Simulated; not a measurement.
## CH4: crystal against free molecules

Method: DFT PBE+D3(BJ), scalar-relativistic, plane waves, PAW.

Plane waves to 420 eV, a k mesh through Γ of 6×6×6 on the computed 5-atom cell and Gaussian smearing (0.02 eV); no spin polarisation.

The relaxed primitive cell holds 1 CH4 (symmetry kept; residual pressure 0.00 GPa). Each molecule is also computed alone in a box with 9 Å or more between images, first as cut from the crystal, then relaxed.

```
CELL_PARAMETERS angstrom
-2.31025 2.31025 2.31025
2.31025 -2.31025 2.31025
2.31025 2.31025 -2.31025
ATOMIC_POSITIONS crystal
H 0.00000 0.00000 0.72634
H 0.72634 0.00000 0.00000
H 0.00000 0.72634 0.00000
H 0.27366 0.27366 0.27366
C 0.00000 0.00000 0.00000
```

The lattice energy is -0.141 eV (-13.6 kJ/mol) a molecule against the relaxed free molecules, without zero-point or thermal terms. Free molecules keep the site symmetry that they have in the crystal, and one conformer stands for all of a formula. The molecules are strained by 0.000 eV each in the crystal, which takes 49.3 Å³ a molecule. The gap on the mesh is 7.82 eV in the crystal and 8.81 eV between the free molecule's highest filled and lowest empty level.

Cost: 3 runs of about 0.2 core-minutes in all, on Arm Neoverse V1 (shared hosts).